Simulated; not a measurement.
Method: DFT r2SCAN, scalar-relativistic, plane waves, PAW. Settings: cutoff 500 eV, Γ-centred meshes no coarser than 0.19 Å⁻¹ for metals and 0.3 Å⁻¹ for insulators (2π included), Gaussian smearing.

Temperature and zero-point effects are left out. Only the structures computed here compete, so a lower one can exist. For metals, differences of a few meV/atom aren't resolved. No run is spin-polarised.

4 distinct structures were compared, and 2 of them are shown here.

(1) Order these relaxed structures of TiSi by energy, lowest first, with the energy over the lowest of them.
A.

Space group Pnma (No. 62). a = 6.502 Å, b = 3.635 Å, c = 4.988 Å, α = 90.00°, β = 90.00°, γ = 90.00°
```json
{"atom": "Ti", "site": "4c", "symmetry": ".m.", "x": "0.6760", "y": "0.2500", "z": "0.3714"}
{"atom": "Si", "site": "4c", "symmetry": ".m.", "x": "0.5439", "y": "0.2500", "z": "0.8553"}
```

B.

Space group P4/mmm (No. 123). a = 2.737 Å, b = 2.737 Å, c = 3.817 Å, α = 90.00°, β = 90.00°, γ = 90.00°
| atom | site | symmetry | x | y | z |
| --- | --- | --- | --- | --- | --- |
| Ti | 1d | 4/mmm | 0.5000 | 0.5000 | 0.5000 |
| Si | 1a | 4/mmm | 0.0000 | 0.0000 | 0.0000 |

Results:

(1) A (0 meV/atom), B (275 meV/atom).

Run times: 9 of the runs behind this (r2SCAN cell relaxation; inputs of 2 to 8 atoms) needed 9 s to 5.9 min of wall time each (median 96 s), on 1 to 2 threads of various AMD EPYC, Arm Neoverse and Intel Xeon processors. The hosts were shared, so the times are rough. The program was a development build.
